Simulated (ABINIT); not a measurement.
# BeSe (F-43m) in ABINIT: equation of state with HSE06

Aim: the equation of state of BeSe with HSE06.

All numbers are computed with ABINIT 10.8.3 (patched build); they aren't measurements. Logs are shortened: lines on timing, memory, paths and dates and some standing lists are left out, and cuts for length are marked. The log counts tension as positive stress, the text compression.

### 1 The crystal as given

Symmetry: F-43m, No. 216, cubic system. Conventional cell: a = 5.070 Å, b = 5.070 Å, c = 5.070 Å, α = 90.00°, β = 90.00°, γ = 90.00°. Around Se (site symmetry -43m) lie 4 Be at 2.20 Å. Be (site symmetry -43m) is surrounded by 4 Se at 2.20 Å.

### 2 Equation of state, HSE06

run.abi reads:

```
# Datasets: one volume each
ndtset 7
scalecart1 3*0.9795861087
scalecart2 3*0.9864848297
scalecart3 3*0.9932883884
scalecart4 3*1.0000000000
scalecart5 3*1.0066227096
scalecart6 3*1.0131594038
scalecart7 3*1.0196128224

# Pseudopotentials
pp_dirpath "./"
pseudos "Se_ONCV_PBE-1.2.upf, Be_ONCV_PBE-1.2.upf"

# Structure
acell 3*1.0
rprim
     0.0000000000     4.7904557259     4.7904557259
     4.7904557259     0.0000000000     4.7904557259
     4.7904557259     4.7904557259     0.0000000000
ntypat 2
znucl 34 4
natom 2
typat 1 2
xred
     0.7500000000     0.7500000000     0.7500000000
     0.0000000000     0.0000000000     0.0000000000

# Plane-wave basis
ecut 598.650497 eV

# k points
kptopt 1
ngkpt 6 6 6
nshiftk 1
shiftk 0.0 0.0 0.0

# Exchange and correlation
ixc -428

# Bands and occupations
nband 7
occopt 1

# SCF cycle
nstep 60
diemac 6.0
toldfe 1.0e-7

# Output
iomode 3
prtwf 0
prtden 0
prteig 0
prtebands 0
enunit 1
```

Potentials or basis: SG15 NC PBE v1.2.

On the command line:

```sh
$ mpirun --bind-to none -np 8 abinit run.abi > log 2>&1
```

run.abo:

```text
.Version 10.8.3 of ABINIT
 DATASET    1 : space group F-4 3 m (#216); Bravais cF (face-center cubic)
================================================================================
 Values of the parameters that define the memory need for DATASET  1.
     intxc =       0    ionmov =       0      iscf =       7    lmnmax =       6
     lnmax =       6     mgfft =      30  mpssoang =       3    mqgrid =    3001
     natom =       2  nloc_mem =       1    nspden =       1   nspinor =       1
    nsppol =       1      nsym =      24    n1xccc =       0    ntypat =       2
    occopt =       1   xclevel =       2
       mpw =        1034          nfft =       27000          nkpt =          16
================================================================================
================================================================================
[... 61 lines left out ...]
 DATASET    7 : space group F-4 3 m (#216); Bravais cF (face-center cubic)
================================================================================
 Values of the parameters that define the memory need for DATASET  7.
     intxc =       0    ionmov =       0      iscf =       7    lmnmax =       6
     lnmax =       6     mgfft =      30  mpssoang =       3    mqgrid =    3001
     natom =       2  nloc_mem =       1    nspden =       1   nspinor =       1
    nsppol =       1      nsym =      24    n1xccc =       0    ntypat =       2
    occopt =       1   xclevel =       2
       mpw =        1167          nfft =       27000          nkpt =          16
================================================================================
================================================================================

--------------------------------------------------------------------------------
------------- Echo of variables that govern the present computation ------------
--------------------------------------------------------------------------------
 -outvars: echo values of preprocessed input variables --------
            acell      1.0000000000E+00  1.0000000000E+00  1.0000000000E+00 Bohr
              amu      7.89600000E+01  9.01218200E+00
           diemac      6.00000000E+00
             ecut      2.20000000E+01 Hartree
           enunit           1
              ixc        -428
           jdtset        1    2    3    4    5    6    7
                       outvar_i_n : Printing only first  50 k-points.
         kptrlatt        6    0    0      0    6    0      0    0    6
          kptrlen1     3.98185734E+01
          kptrlen2     4.00989952E+01
          kptrlen3     4.03755487E+01
          kptrlen4     4.06483647E+01
          kptrlen5     4.09175671E+01
          kptrlen6     4.11832730E+01
          kptrlen7     4.14455939E+01
            natom           2
            nband           7
          nbandhf           5
           ndtset           7
            ngfft          30      30      30
             nkpt          16
           nkpthf         216
            nstep          60
             nsym          24
           ntypat           2
           prtden           0
        prtebands           0
           prteig           0
            prtwf           0
            rprim1     0.0000000000E+00  4.6926638834E+00  4.6926638834E+00
                       4.6926638834E+00  0.0000000000E+00  4.6926638834E+00
                       4.6926638834E+00  4.6926638834E+00  0.0000000000E+00
            rprim2     0.0000000000E+00  4.7257119009E+00  4.7257119009E+00
                       4.7257119009E+00  0.0000000000E+00  4.7257119009E+00
                       4.7257119009E+00  4.7257119009E+00  0.0000000000E+00
            rprim3     0.0000000000E+00  4.7583040477E+00  4.7583040477E+00
                       4.7583040477E+00  0.0000000000E+00  4.7583040477E+00
                       4.7583040477E+00  4.7583040477E+00  0.0000000000E+00
            rprim4     0.0000000000E+00  4.7904557259E+00  4.7904557259E+00
                       4.7904557259E+00  0.0000000000E+00  4.7904557259E+00
                       4.7904557259E+00  4.7904557259E+00  0.0000000000E+00
            rprim5     0.0000000000E+00  4.8221815230E+00  4.8221815230E+00
                       4.8221815230E+00  0.0000000000E+00  4.8221815230E+00
                       4.8221815230E+00  4.8221815230E+00  0.0000000000E+00
            rprim6     0.0000000000E+00  4.8534952672E+00  4.8534952672E+00
                       4.8534952672E+00  0.0000000000E+00  4.8534952672E+00
                       4.8534952672E+00  4.8534952672E+00  0.0000000000E+00
            rprim7     0.0000000000E+00  4.8844100833E+00  4.8844100833E+00
                       4.8844100833E+00  0.0000000000E+00  4.8844100833E+00
                       4.8844100833E+00  4.8844100833E+00  0.0000000000E+00
          spgroup         216
           toldfe      1.00000000E-07 Hartree
            typat      1  2
          usefock           1
           xangst1     3.7248761758E+00  3.7248761758E+00  3.7248761758E+00
                       0.0000000000E+00  0.0000000000E+00  0.0000000000E+00
           xangst2     3.7511085624E+00  3.7511085624E+00  3.7511085624E+00
                       0.0000000000E+00  0.0000000000E+00  0.0000000000E+00
           xangst3     3.7769790943E+00  3.7769790943E+00  3.7769790943E+00
                       0.0000000000E+00  0.0000000000E+00  0.0000000000E+00
           xangst4     3.8024999974E+00  3.8024999974E+00  3.8024999974E+00
                       0.0000000000E+00  0.0000000000E+00  0.0000000000E+00
           xangst5     3.8276828506E+00  3.8276828506E+00  3.8276828506E+00
                       0.0000000000E+00  0.0000000000E+00  0.0000000000E+00
           xangst6     3.8525386303E+00  3.8525386303E+00  3.8525386303E+00
                       0.0000000000E+00  0.0000000000E+00  0.0000000000E+00
           xangst7     3.8770777545E+00  3.8770777545E+00  3.8770777545E+00
                       0.0000000000E+00  0.0000000000E+00  0.0000000000E+00
            xcart1     7.0389958252E+00  7.0389958252E+00  7.0389958252E+00
                       0.0000000000E+00  0.0000000000E+00  0.0000000000E+00
            xcart2     7.0885678514E+00  7.0885678514E+00  7.0885678514E+00
                       0.0000000000E+00  0.0000000000E+00  0.0000000000E+00
            xcart3     7.1374560715E+00  7.1374560715E+00  7.1374560715E+00
                       0.0000000000E+00  0.0000000000E+00  0.0000000000E+00
            xcart4     7.1856835889E+00  7.1856835889E+00  7.1856835889E+00
                       0.0000000000E+00  0.0000000000E+00  0.0000000000E+00
            xcart5     7.2332722845E+00  7.2332722845E+00  7.2332722845E+00
                       0.0000000000E+00  0.0000000000E+00  0.0000000000E+00
            xcart6     7.2802429008E+00  7.2802429008E+00  7.2802429008E+00
                       0.0000000000E+00  0.0000000000E+00  0.0000000000E+00
            xcart7     7.3266151249E+00  7.3266151249E+00  7.3266151249E+00
                       0.0000000000E+00  0.0000000000E+00  0.0000000000E+00
             xred      7.5000000000E-01  7.5000000000E-01  7.5000000000E-01
                       0.0000000000E+00  0.0000000000E+00  0.0000000000E+00
            znucl       34.00000    4.00000

================================================================================

 chkinp: Checking input parameters for consistency, jdtset=   1.

 chkinp: Checking input parameters for consistency, jdtset=   2.
[... 29 lines left out ...]
 getcut: wavevector=  0.0000  0.0000  0.0000  ngfft=  30  30  30
         ecut(hartree)=     22.000   => boxcut(ratio)=   2.14335

--- Pseudopotential description ------------------------------------------------
- pspini: atom type   1  psp file is ./Se_ONCV_PBE-1.2.upf
12 -101130 2 -1 602                           pspcod,pspxc,lmax,lloc,mmax
     nproj     2     2     2

- pspini: atom type   2  psp file is ./Be_ONCV_PBE-1.2.upf
12 -101130 1 -1 602                           pspcod,pspxc,lmax,lloc,mmax
     nproj     2     2     0

   1.39959839E+02                                ecore*ucvol(ha*bohr**3)
--------------------------------------------------------------------------------

================================================================================

--- !BeginCycle
iteration_state: {dtset: 1, }
solver: {iscf: 7, nstep: 60, nline: 4, wfoptalg: 0, }
tolerances: {toldfe: 1.00E-07, }
...
[... 1021 lines left out ...]
-Cartesian components of stress tensor (GPa)         [Pressure= -6.4840E-01 GPa]
- sigma(1 1)=  6.48399145E-01  sigma(3 2)=  0.00000000E+00
- sigma(2 2)=  6.48399145E-01  sigma(3 1)=  0.00000000E+00
- sigma(3 3)=  6.48399145E-01  sigma(2 1)=  0.00000000E+00

== END DATASET(S) ==============================================================
================================================================================

 -outvars: echo values of variables after computation  --------
            acell      1.0000000000E+00  1.0000000000E+00  1.0000000000E+00 Bohr
           etotal1    -2.2824570348E+01
           etotal2    -2.2826097561E+01
           etotal3    -2.2827274395E+01
           etotal4    -2.2828131865E+01
           etotal5    -2.2828700723E+01
           etotal6    -2.2829000776E+01
           etotal7    -2.2829050053E+01
            fcart1    -0.0000000000E+00 -0.0000000000E+00 -0.0000000000E+00
                      -0.0000000000E+00 -0.0000000000E+00 -0.0000000000E+00
            fcart2    -0.0000000000E+00 -0.0000000000E+00 -0.0000000000E+00
                      -0.0000000000E+00 -0.0000000000E+00 -0.0000000000E+00
            fcart3    -0.0000000000E+00 -0.0000000000E+00 -0.0000000000E+00
                      -0.0000000000E+00 -0.0000000000E+00 -0.0000000000E+00
            fcart4    -0.0000000000E+00 -0.0000000000E+00 -0.0000000000E+00
                      -0.0000000000E+00 -0.0000000000E+00 -0.0000000000E+00
            fcart5    -0.0000000000E+00 -0.0000000000E+00 -0.0000000000E+00
                      -0.0000000000E+00 -0.0000000000E+00 -0.0000000000E+00
[... 38 lines left out ...]
                       0.0000000000E+00  0.0000000000E+00  0.0000000000E+00
           xangst1     3.7248761758E+00  3.7248761758E+00  3.7248761758E+00
                       0.0000000000E+00  0.0000000000E+00  0.0000000000E+00
           xangst2     3.7511085624E+00  3.7511085624E+00  3.7511085624E+00
                       0.0000000000E+00  0.0000000000E+00  0.0000000000E+00
           xangst3     3.7769790943E+00  3.7769790943E+00  3.7769790943E+00
                       0.0000000000E+00  0.0000000000E+00  0.0000000000E+00
           xangst4     3.8024999974E+00  3.8024999974E+00  3.8024999974E+00
                       0.0000000000E+00  0.0000000000E+00  0.0000000000E+00
           xangst5     3.8276828506E+00  3.8276828506E+00  3.8276828506E+00
                       0.0000000000E+00  0.0000000000E+00  0.0000000000E+00
           xangst6     3.8525386303E+00  3.8525386303E+00  3.8525386303E+00
                       0.0000000000E+00  0.0000000000E+00  0.0000000000E+00
           xangst7     3.8770777545E+00  3.8770777545E+00  3.8770777545E+00
                       0.0000000000E+00  0.0000000000E+00  0.0000000000E+00
             xred      7.5000000000E-01  7.5000000000E-01  7.5000000000E-01
                       0.0000000000E+00  0.0000000000E+00  0.0000000000E+00
 Calculation completed.
```

Run time: 22 min. Hardware: 8 MPI ranks of Arm Neoverse V1, shared host; peak memory 0.88 GiB.

What came out:

```
Equilibrium volume                      : 17.18 Å³/atom
Bulk modulus                            : 82 GPa
Pressure derivative of the bulk modulus : 3.5 (rough: it moves with the points fitted)
```

Energy against volume, from the lowest point:
```csv
volume (Å³/atom),energy (meV/atom)
15.313,60.95
15.639,40.17
15.965,24.16
16.290,12.49
16.616,4.75
16.942,0.67
17.268,0.00
```

Caveat: Libxc's HSE differs a little from that of other programs; pressures at fixed basis lie under the slope of the energies; the potentials were made for another functional, which shifts forces and pressure. Zero-point motion and thermal expansion aren't in these numbers.
